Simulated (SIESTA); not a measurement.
The system is CSO.

```
CELL_PARAMETERS angstrom
2.60072 -3.62786 0.00000
2.60072 3.62786 0.00000
-0.93099 0.00000 4.14162
ATOMIC_POSITIONS crystal
S 0.31168 0.31168 0.99850
O 0.78374 0.78374 0.43643
C 0.58039 0.58039 0.24835
```

The cell comes from a database or a generator and needn't be the stable form of this composition.

| Property | Result |
| --- | --- |
| Program | SIESTA 5.4.2 |
| Task | single point |
| Functional | PBEsol |
| Potentials or basis | PseudoDojo 0.4 standard (PBEsol files) |
| Basis | DZP (energy shift 0.003 Ry) |
| Grid cutoff | 800 Ry |
| Energy shift | 0.003 Ry |
| k mesh | 7 × 7 × 7 |
| Occupations | fermi-dirac, width 0.05 eV |
| Spin | no spin polarisation |

On this cell: pressure 2.0 GPa; largest force 1.555 eV/Å; band gap on the k mesh 4.96 eV, indirect (least direct gap 5.02 eV).

The same run follows on a disturbed copy (atoms moved at random, drawn with an rms of 0.05 Å):

```
S O C
1.0
     2.60072   -3.62786    0.00000
     2.60072    3.62786    0.00000
    -0.93099    0.00000    4.14162
S O C
1 1 1
Direct
  0.31278 0.30997 0.98985
  0.78950 0.78053 0.42824
  0.58796 0.58419 0.26427
```

Task: What does the disturbed cell give?

Result: The energy moves by +115.1 meV/atom; pressure 4.5 GPa; largest force 10.449 eV/Å; band gap on the k mesh 4.64 eV, indirect (least direct gap 4.71 eV).

Forces on the atoms (eV/Å):
```
S    0.858  0.027  1.153
O    6.926 -0.101  5.817
C   -7.784  0.074 -6.970
```

Stress tensor (GPa, compression positive):
```
 9.77 -0.26  7.41
-0.26 -0.78 -0.21
 7.41 -0.21  4.39
```

Caveats: an odd mesh through Γ misses points on the zone boundary, where band edges often lie; the basis of atomic orbitals isn't converged, which shifts pressures, moduli and gaps; forces of over 1 eV/Å show positions far from the minimum, so gaps and moduli don't describe the material at rest (some runs).

Time and hardware: of two timed runs behind this (PBEsol single point; inputs of 3 atoms), the shorter took 35 s of wall time and the longer 38 s, on one thread of Intel Xeon Platinum 8259CL (Skylake/Cascade Lake). Launch command of the longer: `siesta < CSO.fdf > CSO.out 2>&1`. The hosts were shared, so the times are rough.
